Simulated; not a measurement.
## Which element took the place of Br in Cs2NaYBr6?

```
Na Br Y Cs
1.0
     0.00000    5.65219    5.65219
     5.65219    0.00000    5.65219
     5.65219    5.65219    0.00000
Na Br Y Cs
1 6 1 2
Direct
  0.50000 0.50000 0.50000
  0.75540 0.24460 0.24460
  0.24460 0.75540 0.24460
  0.24460 0.75540 0.75540
  0.75540 0.24460 0.75540
  0.24460 0.24460 0.75540
  0.75540 0.75540 0.24460
  0.00000 0.00000 0.00000
  0.25000 0.25000 0.25000
  0.75000 0.75000 0.75000
```

Method: r2SCAN, PAW datasets, plane waves to 500 eV, 4×4×4 Γ-centred mesh, methfessel-paxton occupations of width 0.019 eV. Spin: none. Single points at fixed atoms.

Every Br was replaced by another element on the same fractional sites, and the cell was resized from 36.11 to 31.94 Å³ an atom (4×4×4 Γ-centred mesh, fermi-dirac occupations of width 0.100 eV).

The runs give:

```json
{"quantity": "gap on the mesh (eV)", "Cs2NaYBr6": "4.76", "the new compound": "5.57"}
{"quantity": "pressure (GPa)", "Cs2NaYBr6": "0.3", "the new compound": "-0.8"}
```

Mean Bader charges in e: the swapped site -0.79 → -0.81; Na +0.88 → +0.89, Y +2.09 → +2.19, Cs +0.88 → +0.89.

Problem. Which of these is the best guess for the element put in?
A. Si
B. F
C. P
D. Cl

Solution. D. The compound is Cs2NaYCl6. Its Cl site carries -0.81 e; Cl has 7 outer electrons, a Pauling electronegativity of 3.16 and a covalent radius of 1.02 Å, against 7, 2.96 and 1.20 Å for Br. F has 7, 3.98 and 0.57 Å; P has 5, 2.19 and 1.07 Å; Si has 4, 1.90 and 1.11 Å. Charge, size and the count of electrons narrow the choice, and this is the element that was used.

Origins: Cs2NaYBr6, a database entry at a slightly scaled volume; Cs2NaYCl6, a known structure type with other elements put in, at an estimated volume. An invented cell need not be a known compound.

Caveats: atoms and cells are not relaxed; pressure is positive in compression; a dash marks a value that doesn't apply or isn't given.

Cost: of two timed runs behind this (inputs of 10 atoms), the shorter took 1.9 min of wall time and the longer 2 min, on one thread (processor not recorded). The program was a development build.
